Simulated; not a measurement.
# Sb12CO: notebook

Runs on Sb12CO. Level: PBE. Tasks: electrostatic potential.

Everything below comes from runs of the program. Logs are shortened: lines on timing, memory, paths and dates and some standing lists are left out, and cuts for length are marked.

**1. The cell of the first run**

The cell holds a slab with vacuum, 14 atoms: a = 6.320 Å, b = 6.320 Å, c = 24.320 Å, α = 90.00°, β = 90.00°, γ = 90.00°.

**2. Electrostatic potential, PBE**

Input file input.yaml:

```yaml
crystal:
  lattice:
    - [6.32, 0.0, 0.0]
    - [0.0, 6.32, 0.0]
    - [0.0, 0.0, 24.32]
  atoms:
    - { symbol: Sb, position: [0.0, 0.0, 0.3289473684] }
    - { symbol: Sb, position: [0.0, 0.5, 0.3289473684] }
    - { symbol: Sb, position: [0.5, 0.0, 0.3289473684] }
    - { symbol: Sb, position: [0.5, 0.5, 0.3289473684] }
    - { symbol: Sb, position: [0.0, 0.0, 0.4588815789] }
    - { symbol: Sb, position: [0.0, 0.5, 0.4588815789] }
    - { symbol: Sb, position: [0.5, 0.0, 0.4588815789] }
    - { symbol: Sb, position: [0.5, 0.5, 0.4588815789] }
    - { symbol: Sb, position: [0.0, 0.0, 0.5888157895] }
    - { symbol: Sb, position: [0.0, 0.5, 0.5888157895] }
    - { symbol: Sb, position: [0.5, 0.0, 0.5888157895] }
    - { symbol: Sb, position: [0.5, 0.5, 0.5888157895] }
    - { symbol: C, position: [0.25, 1.0, 0.6817434211] }
    - { symbol: O, position: [0.1588511743, 0.8425057369, 0.6817434211] }
hamiltonian:
  xc: pbe
  pseudopotentials: { kind: paw }
kpoints:
  mp_grid: { grid: [4, 4, 1] }
scf:
  occupations: { method: fermi_dirac, width: 0.05 }
output:
  forces: true
  eigenvalues: true
  write_density: true
  write_potential: true
  elf: true
  volumetric_format: npy
efield:
  axis: 3
  dipole_correction: true
  ramp_width: 0.04
```

Potentials or basis: built-in PAW.

The run is started by

```console
$ dft run input.yaml --threads 4 --pin off --max-ram 11264MiB --backend cpu --events-out ev --progress --plain --runs-dir out
```

Output:

```text
Warning: RAYON_NUM_THREADS=4 ignored (pool sized by the plan → 4); use --threads N
Engine: dft, aarch64-unknown-linux-gnu
Pseudopotentials: kind: paw
Pseudopotential: Sb, paw, valence charge 15, recommended cutoff 420 eV (normal), Sb.paw
Pseudopotential: C, paw, valence charge 4, recommended cutoff 420 eV (normal), C.paw
Pseudopotential: O, paw, valence charge 6, recommended cutoff 420 eV (normal), O.paw
Functional definition: PBE
  parameter kappa = 0.804
  parameter beta = 0.06672455060314922
  exchange = pbe_x(kappa = kappa, mu = beta*pi^2/3)
  correlation = pbe_c(beta = beta)
Crystal: 14 atoms, lattice volume = 971.399 Å³
Basis set: ecut = 420 eV, 19021 PW (Γ), exchange–correlation on 90×90×360 points (8 copies of the dense FFT grid, shifted against one another)
Bands: 114, of which v1, the nominal top of the filled ones, is band 95 counted from 1 (94 counted from 0)
Symmetry: 1 space group operations
Space group: P1 (ITA 1), of the structure as read, at distance tolerance 9.9e-5 Å
k-points: 10 of 16 (time reversal used)
Non-local potential: Sb, projectors of the file, l = 0: 2, l = 1: 2, l = 2: 2, l = 3: 2
Non-local potential: C, projectors of the file, l = 0: 2, l = 1: 2, l = 2: 1
Non-local potential: O, projectors of the file, l = 0: 2, l = 1: 2, l = 2: 1
PAW form: soft (Blöchl's): semilocal exchange-correlation on the pseudo side does not see the compensation charge
PAW one-centre angular grid: Sb, 590 points (default); XC on 64 Gauss nodes
PAW one-centre angular grid: C, 110 points (default); XC on 64 Gauss nodes
PAW one-centre angular grid: O, 110 points (default); XC on 64 Gauss nodes
Initial density: superposition of atomic densities (neutral atoms: chi_scale 0, normalization atom), corrected by the library's trained network
Initial wavefunctions: pseudopotential atomic-orbital guess
Functional: x = pbe(κ = 0.804, μ = 0.2195149727645171), c = pbe(β = 0.06672455060314922)
SCF iter   1: F=—  HF=-78627.219183 eV  |F-HF|=—  |Δ(HF+E_count)|=         —  Δρ=3.09e-3  dr2=8.33e-1  ethr=1.77e-3  p=-0.105 e·Å  D=-1.95e-2 V/Å  ΔV_dip=0.48 eV  dr2_dipole=2.75e-1  V_vac-E_F(+/−)=5.03/4.56 eV  ⟨swp⟩=9.8  Hψ=5179  notcnv=0  defer=27
efield: sawtooth ramp at fractional position 0.9853 (placed from the atoms, in the widest stretch of the axis that holds none; the zero of the levels goes with the place), width 0.0400; the density the first Hamiltonian is built on has a dipole p = -0.105 e·Å; the dipole correction subtracts the counter field D = -1.95e-2 V/Å, which shifts the + side's vacuum level by +0.48 eV against the − side's; the planar-averaged density in the ramp window peaks in size at 2.2e-5 e/Å³
preconditioner: auto → LDOS  [metal: Δε(μ)=0.023 eV  Ē_g=7.466 eV  σ=0.050 eV  W_gap=0.11  n_scr=140 (ndim 8)  ℏωp=9.8 eV  f_vac=0.550  D(μ)=12.02/eV (n_scr^D=58)  β→1.0]
SCF iter   2: F=—  HF=-78627.133765 eV  |F-HF|=—  |Δ(HF+E_count)|=   8.54e-2  Δρ=1.53e-3  dr2=3.62e-2  ethr=4.38e-4  p=-0.024 e·Å  D=-4.53e-3 V/Å  ΔV_dip=0.11 eV  dr2_dipole=7.94e-3  V_vac-E_F(+/−)=4.57/4.46 eV  ⟨swp⟩=2.9  Hψ=1435  notcnv=0  defer=80
SCF iter   3: F=—  HF=-78627.136067 eV  |F-HF|=—  |Δ(HF+E_count)|=   2.30e-3  Δρ=1.14e-3  dr2=2.40e-2  ethr=1.91e-5  p=-0.004 e·Å  D=-8.12e-4 V/Å  ΔV_dip=0.02 eV  dr2_dipole=8.00e-4  V_vac-E_F(+/−)=4.49/4.47 eV  ⟨swp⟩=2.1  Hψ=2121  notcnv=0  defer=80
SCF iter   4: F=—  HF=-78627.131335 eV  |F-HF|=—  |Δ(HF+E_count)|=   4.73e-3  Δρ=2.19e-4  dr2=1.37e-3  ethr=1.26e-5  p=0.001 e·Å  D=2.66e-4 V/Å  ΔV_dip=-0.01 eV  dr2_dipole=1.36e-4  V_vac-E_F(+/−)=4.44/4.45 eV  ⟨swp⟩=2.0  Hψ=2029  notcnv=0  defer=80
SCF iter   5: F=—  HF=-78627.131305 eV  |F-HF|=—  |Δ(HF+E_count)|=   3.01e-5  Δρ=6.86e-5  dr2=1.03e-4  ethr=7.20e-7  p=0.000 e·Å  D=8.38e-5 V/Å  ΔV_dip=-0.00 eV  dr2_dipole=6.26e-6  V_vac-E_F(+/−)=4.45/4.45 eV  ⟨swp⟩=2.0  Hψ=2011  notcnv=0  defer=80
SCF iter   6: F=—  HF=-78627.131337 eV  |F-HF|=—  |Δ(HF+E_count)|=   3.15e-5  Δρ=2.33e-5  dr2=1.41e-5  ethr=5.44e-8  p=0.001 e·Å  D=1.10e-4 V/Å  ΔV_dip=-0.00 eV  dr2_dipole=4.34e-7  V_vac-E_F(+/−)=4.45/4.45 eV  ⟨swp⟩=2.1  Hψ=1511  notcnv=0  defer=80
[... 7 lines left out ...]
Free energy (F): -78627.131405 eV
Harris-Foulkes:  -78627.131405 eV  (|F-HF|=3.70e-8)
Internal energy: -78627.036228 eV  (E = F + TS)
E sigma→0 (E₀):  -78627.083817 eV
Entropy (-TS):   -0.095177 eV (-6.798 meV/atom)
Fermi energy:    1.031570 eV
Dipole field:    D = 0.000151 V/Å  (p = 0.000813 e·Å, saw-weighted, corrected)
Work function:   Φ+ = 4.4444 eV   Φ− = 4.4481 eV
Levels:          The Fermi level and band energies are counted from a zero that moves with the ramp; work functions are not
--- Per-component energies (eV) ---
  E_band       = -3674.735971
  E_kinetic    = 2721.089218
  E_local      = -139334.629927  (includes V_loc(G=0)·N_el)
  E_nonlocal   = 4418.429249
  E_hartree    = 67888.203604
  E_xc         = -1770.112405
  E_vxc        = -1290.513891  (∫ρ·V_xc dr)
  E_paw        = -55155.504870  (= ΣΔE_a)
  E_vpaw       = -5965.556400  (= ΣTr[D̂ρ^β])
  E_aug_tail   = 0.002441  (compensation charges beyond the density's cutoff)
  E_efield     = 0.000000  (sawtooth field / dipole correction)
  E_vefield    = 0.024303  (∫n·V_field dr)
  E_ewald      = 42605.486463
  E_smearing   = -0.095177  (= −TS)
  E_closure    = -0.000000  (closes the sum)
  Σ components = -78627.131405   (vs F -78627.131405, Δ=0.00e0)
--- Forces (eV/Å), atoms counted from 1 ---
  atom   1  Sb    -0.11746410     0.07270328     0.39119551
  atom   2  Sb     0.08435848    -0.05787588     0.36898273
  atom   3  Sb     0.10356884    -0.03886245     0.37721125
  atom   4  Sb    -0.08406528     0.03521565     0.37243377
  atom   5  Sb    -0.01653047     0.00745564     0.06048359
  atom   6  Sb    -0.01667104     0.01070815     0.00712869
  atom   7  Sb     0.00882809     0.02748731    -0.03349376
  atom   8  Sb     0.01567778    -0.02841517     0.05310628
  atom   9  Sb    -0.69428339     0.38678050    -1.85947574
  atom  10  Sb     0.02884376    -0.08101959    -0.50189767
  atom  11  Sb     0.32109214     0.12163300    -0.71507910
  atom  12  Sb    -0.02293006    -0.03881210    -0.50586287
  atom  13  C      0.46354557     0.50616679     0.47365417
  atom  14  O     -0.07397111    -0.92315668     1.51161835
  max |Σ_I F_I| component: 8.45e-6 eV/Å
--- Band table (eV; the first three rows and the last of 10) ---
  k-point 0: bands = ["-28.0978", "-28.0858", "-28.0623", "-28.0538", "-28.0528", "-28.0464", "-28.0356", "-28.0220", "-28.0152", "-28.0121", "-28.0086", "-28.0027", "-27.9946", "-27.9941", "-27.9875", "-27.9741", "-27.9724", "-27.9701", "-27.9643", "-27.9637", "-27.9621", "-27.9602", "-27.9563", "-27.9535", "-27.9469", "-27.9396", "-27.9200", "-27.9148", "-27.9121", "-27.9119", "-27.9058", "-27.8937", "-27.8931", "-27.8926", "-27.8903", "-27.8880", "-27.8839", "-27.8829", "-27.8815", "-27.8725", "-27.8704", "-27.8675", "-27.8601", "-27.8588", "-27.8575", "-27.8510", "-27.8447", "-27.8396", "-27.8322", "-27.8208", "-27.8199", "-27.8094", "-27.8091", "-27.8068", "-27.8047", "-27.8002", "-27.7987", "-27.7857", "-27.7751", "-27.7619", "-23.6079", "-10.6319", "-9.9229", "-9.0955", "-8.8797", "-8.4254", "-8.3350", "-7.7845", "-7.5616", "-6.9666", "-6.7612", "-6.3090", "-6.2151", "-5.9636", "-5.1343", "-4.3010", "-4.0767", "-3.8378", "-3.7933", "-3.1870", "-3.1425", "-2.8602", "-2.4847", "-2.4024", "-1.9632", "-1.9439", "-1.3245", "-1.3052", "-1.1757", "-1.1612", "-0.7468", "-0.6981", "-0.5187", "0.6497", "1.0440", "1.1846", "1.9912", "2.7069", "2.9988", "3.4395", "3.7659", "4.0015", "4.2475", "4.3170", "4.4247", "4.4730", "4.5170", "4.6522", "4.9454", "5.1492", "5.1661", "5.2871", "5.5460", "5.7715"]
  k-point 1: bands = ["-28.0851", "-28.0829", "-28.0605", "-28.0528", "-28.0446", "-28.0355", "-28.0294", "-28.0181", "-28.0150", "-28.0072", "-28.0024", "-27.9987", "-27.9977", "-27.9919", "-27.9857", "-27.9740", "-27.9721", "-27.9688", "-27.9671", "-27.9645", "-27.9626", "-27.9584", "-27.9568", "-27.9564", "-27.9504", "-27.9398", "-27.9172", "-27.9118", "-27.9098", "-27.9084", "-27.9068", "-27.8956", "-27.8925", "-27.8886", "-27.8879", "-27.8879", "-27.8842", "-27.8816", "-27.8769", "-27.8724", "-27.8696", "-27.8650", "-27.8630", "-27.8614", "-27.8596", "-27.8561", "-27.8447", "-27.8417", "-27.8394", "-27.8292", "-27.8244", "-27.8117", "-27.8104", "-27.8096", "-27.8092", "-27.8083", "-27.8044", "-27.7931", "-27.7799", "-27.7728", "-23.6078", "-10.4220", "-9.7223", "-9.0274", "-8.8840", "-8.7773", "-8.2276", "-8.1304", "-7.4988", "-7.3395", "-6.7778", "-6.5733", "-6.3005", "-6.1994", "-5.6772", "-4.8387", "-4.1265", "-3.6115", "-2.9820", "-2.8156", "-2.7112", "-2.3474", "-2.2256", "-2.1284", "-1.6892", "-1.4991", "-1.4176", "-1.0493", "-0.9804", "-0.8668", "-0.4673", "-0.2307", "0.3293", "0.4885", "0.7480", "1.2855", "2.1530", "2.3460", "2.5165", "2.8386", "3.2321", "3.2697", "3.7377", "3.9072", "4.3719", "4.4188", "4.5643", "4.6221", "4.7014", "5.1037", "5.1409", "5.1847", "5.3291", "5.3676"]
  k-point 2: bands = ["-28.0817", "-28.0689", "-28.0604", "-28.0521", "-28.0389", "-28.0183", "-28.0149", "-28.0138", "-28.0083", "-28.0026", "-28.0011", "-27.9979", "-27.9922", "-27.9883", "-27.9853", "-27.9791", "-27.9783", "-27.9739", "-27.9729", "-27.9711", "-27.9664", "-27.9640", "-27.9563", "-27.9538", "-27.9380", "-27.9375", "-27.9279", "-27.9257", "-27.9098", "-27.8987", "-27.8924", "-27.8885", "-27.8879", "-27.8852", "-27.8831", "-27.8805", "-27.8798", "-27.8732", "-27.8714", "-27.8711", "-27.8694", "-27.8694", "-27.8667", "-27.8633", "-27.8615", "-27.8611", "-27.8576", "-27.8465", "-27.8446", "-27.8343", "-27.8334", "-27.8209", "-27.8209", "-27.8142", "-27.8140", "-27.8116", "-27.8092", "-27.8045", "-27.7834", "-27.7773", "-23.6078", "-9.8546", "-9.7860", "-9.2286", "-9.0705", "-8.7434", "-8.3213", "-8.1468", "-7.5943", "-7.5245", "-7.0454", "-6.7147", "-6.3242", "-6.2873", "-5.8274", "-5.6141", "-4.0831", "-3.0885", "-3.0553", "-2.4384", "-2.4109", "-2.3719", "-2.0694", "-1.7472", "-1.6291", "-0.5233", "-0.5013", "-0.4564", "-0.4319", "-0.1224", "0.1804", "0.2134", "0.2346", "0.9253", "0.9435", "1.4256", "1.4537", "1.7987", "1.9751", "2.2036", "2.2465", "2.6018", "2.7360", "2.9324", "2.9992", "3.3050", "3.6217", "4.7867", "5.0092", "5.0441", "5.2238", "5.2343", "5.2937", "5.7377"]
  k-point 9: bands = ["-28.0761", "-28.0459", "-28.0386", "-28.0136", "-28.0039", "-28.0032", "-28.0009", "-28.0007", "-27.9996", "-27.9985", "-27.9979", "-27.9973", "-27.9936", "-27.9927", "-27.9909", "-27.9909", "-27.9833", "-27.9811", "-27.9785", "-27.9782", "-27.9765", "-27.9728", "-27.9718", "-27.9625", "-27.9588", "-27.8969", "-27.8959", "-27.8928", "-27.8919", "-27.8914", "-27.8904", "-27.8875", "-27.8867", "-27.8865", "-27.8850", "-27.8838", "-27.8806", "-27.8777", "-27.8750", "-27.8739", "-27.8710", "-27.8709", "-27.8684", "-27.8652", "-27.8636", "-27.8618", "-27.8604", "-27.8575", "-27.8507", "-27.8496", "-27.8461", "-27.8454", "-27.8421", "-27.8413", "-27.8145", "-27.8143", "-27.8139", "-27.8114", "-27.8040", "-27.8023", "-23.6077", "-9.1433", "-9.0600", "-8.9619", "-8.9550", "-8.7841", "-8.5028", "-8.2314", "-8.1735", "-8.0788", "-7.5747", "-7.4090", "-7.3369", "-7.2969", "-6.2469", "-6.0184", "-3.8972", "-1.6298", "-1.6081", "-1.5843", "-1.3531", "0.0803", "0.1031", "0.1123", "0.1230", "0.3614", "0.3796", "0.3856", "0.4774", "0.6337", "0.6765", "0.7378", "0.7498", "0.7625", "0.7814", "0.7940", "1.0094", "1.1801", "1.2266", "1.2654", "1.2869", "1.3659", "1.4132", "1.4346", "1.4497", "2.0098", "2.0473", "2.0841", "2.1284", "3.0628", "3.2442", "3.4169", "3.5833", "3.8654"]
```

Run time: 44 s. Hardware: 4 threads of Arm Neoverse V1, shared host; peak memory 2.6 GiB.

What came out:

- Free energy: -78627.1314 eV
- Largest force: 2.022 eV/Å
- Band gap on the k mesh: none (metal or under the smearing width)
- Work function of the upper face: 4.44 eV
- Work function of the lower face: 4.45 eV
- Dipole across the slab: 0.001 e·Å

Forces on the atoms (eV/Å):
```
Sb  -0.117  0.073  0.391
Sb   0.084 -0.058  0.369
Sb   0.104 -0.039  0.377
Sb  -0.084  0.035  0.372
Sb  -0.017  0.007  0.060
Sb  -0.017  0.011  0.007
Sb   0.009  0.027 -0.033
Sb   0.016 -0.028  0.053
Sb  -0.694  0.387 -1.859
Sb   0.029 -0.081 -0.502
Sb   0.321  0.122 -0.715
Sb  -0.023 -0.039 -0.506
C    0.464  0.506  0.474
O   -0.074 -0.923  1.512
```

**3. Electrostatic potential, PBE**

input.yaml, as its differences from that of step 2:

```diff
@@ -34,5 +34 @@
   volumetric_format: npy
-efield:
-  axis: 3
-  dipole_correction: true
-  ramp_width: 0.04
```

Potentials or basis: built-in PAW.

The run is started by

```console
$ dft run input.yaml --threads 4 --pin off --max-ram 11264MiB --backend cpu --events-out ev --progress --plain --runs-dir out
```

Output:

```text
Warning: RAYON_NUM_THREADS=4 ignored (pool sized by the plan → 4); use --threads N
[... 81 lines left out ...]
  k-point 9: bands = ["-28.0763", "-28.0460", "-28.0388", "-28.0137", "-28.0040", "-28.0033", "-28.0010", "-28.0008", "-27.9998", "-27.9986", "-27.9981", "-27.9974", "-27.9937", "-27.9928", "-27.9911", "-27.9910", "-27.9834", "-27.9813", "-27.9786", "-27.9783", "-27.9766", "-27.9729", "-27.9720", "-27.9627", "-27.9590", "-27.8971", "-27.8960", "-27.8929", "-27.8920", "-27.8916", "-27.8905", "-27.8877", "-27.8868", "-27.8866", "-27.8852", "-27.8840", "-27.8807", "-27.8778", "-27.8751", "-27.8740", "-27.8712", "-27.8710", "-27.8685", "-27.8653", "-27.8637", "-27.8620", "-27.8605", "-27.8576", "-27.8509", "-27.8497", "-27.8463", "-27.8455", "-27.8422", "-27.8414", "-27.8147", "-27.8144", "-27.8140", "-27.8116", "-27.8041", "-27.8025", "-23.6078", "-9.1434", "-9.0601", "-8.9620", "-8.9551", "-8.7842", "-8.5029", "-8.2316", "-8.1736", "-8.0789", "-7.5748", "-7.4091", "-7.3370", "-7.2970", "-6.2469", "-6.0185", "-3.8973", "-1.6300", "-1.6082", "-1.5844", "-1.3532", "0.0802", "0.1030", "0.1122", "0.1229", "0.3612", "0.3795", "0.3855", "0.4772", "0.6336", "0.6763", "0.7376", "0.7496", "0.7624", "0.7813", "0.7939", "1.0092", "1.1800", "1.2265", "1.2653", "1.2868", "1.3658", "1.4131", "1.4345", "1.4496", "2.0097", "2.0472", "2.0839", "2.1283", "3.0627", "3.2441", "3.4167", "3.5832", "3.8653"]
```

Run time: 47 s. Hardware: 4 threads of Arm Neoverse V1, shared host; peak memory 2.6 GiB.

What came out:

```
Free energy            : -78627.1314 eV
Largest force          : 2.022 eV/Å
Band gap on the k mesh : none (metal or under the smearing width)
```

Forces in eV/Å, atoms in the order of the input:
```
Sb  -0.117  0.073  0.391
Sb   0.084 -0.058  0.369
Sb   0.104 -0.039  0.377
Sb  -0.084  0.035  0.372
Sb  -0.017  0.007  0.060
Sb  -0.017  0.011  0.007
Sb   0.009  0.027 -0.033
Sb   0.016 -0.028  0.053
Sb  -0.694  0.387 -1.859
Sb   0.029 -0.081 -0.502
Sb   0.321  0.122 -0.715
Sb  -0.023 -0.039 -0.506
C    0.463  0.506  0.474
O   -0.074 -0.923  1.512
```

**4. Electrostatic potential, PBE**

input.yaml, as its differences from that of step 3:

```diff
@@ -20,2 +20,3 @@
     - { symbol: O, position: [0.1588511743, 0.8425057369, 0.6817434211] }
+  periodic: [true, true, false]
 hamiltonian:
```

The run is started by

```console
$ dft run input.yaml --threads 4 --pin off --max-ram 11264MiB --backend cpu --events-out ev --progress --plain --runs-dir out
```

Wall time 85 s (4 threads of Arm Neoverse V1, shared host); peak memory 4.1 GiB.

It converged, with:

```
Free energy            : -78627.1314 eV
Largest force          : 2.022 eV/Å
Band gap on the k mesh : none (metal or under the smearing width)
```

Forces in eV/Å, atoms in the order of the input:
```
Sb  -0.117  0.073  0.391
Sb   0.084 -0.058  0.369
Sb   0.104 -0.039  0.377
Sb  -0.084  0.035  0.372
Sb  -0.017  0.007  0.060
Sb  -0.017  0.011  0.007
Sb   0.009  0.027 -0.033
Sb   0.016 -0.028  0.053
Sb  -0.694  0.387 -1.859
Sb   0.029 -0.081 -0.502
Sb   0.321  0.122 -0.715
Sb  -0.023 -0.039 -0.506
C    0.464  0.506  0.474
O   -0.074 -0.923  1.512
```

Levels at points of the mesh, in eV from the Fermi level:
```
             k point  band 91  band 92  band 93  band 94  band 95  band 96  band 97  band 98  band 99  band 100
  (0.00, 0.00, 0.00)    -1.78    -1.73    -1.55    -0.38     0.01     0.15     0.96     1.68     1.97      2.41
 (0.00, -0.50, 0.00)    -0.85    -0.82    -0.80    -0.11    -0.09     0.39     0.42     0.77     0.94      1.17
 (-0.50, 0.00, 0.00)    -0.95    -0.82    -0.73    -0.10    -0.07     0.39     0.41     0.77     0.97      1.13
(-0.50, -0.50, 0.00)    -0.36    -0.29    -0.28    -0.27    -0.25    -0.24    -0.02     0.15     0.20      0.23
```

**5. Overview**

| boundary along the surface normal | gap on the mesh (eV) | largest force (eV/Å) |
| --- | --- | --- |
| dipole_correction | none | 2.02 |
| images | none | 2.02 |
| isolated | none | 2.02 |

Alike in all rows: task electrostatic potential; level PBE; potentials or basis built-in PAW; no spin polarisation; cell CO (flat) over a bridge site of the (1 0 0) slab of Sb, cut from the database cell, not relaxed; k mesh 4 × 4 × 1; cutoff (eV) 420; smearing fermi-dirac 0.05 eV.

Total energies depend on the potentials used, so only differences within one code and one set of settings carry meaning.
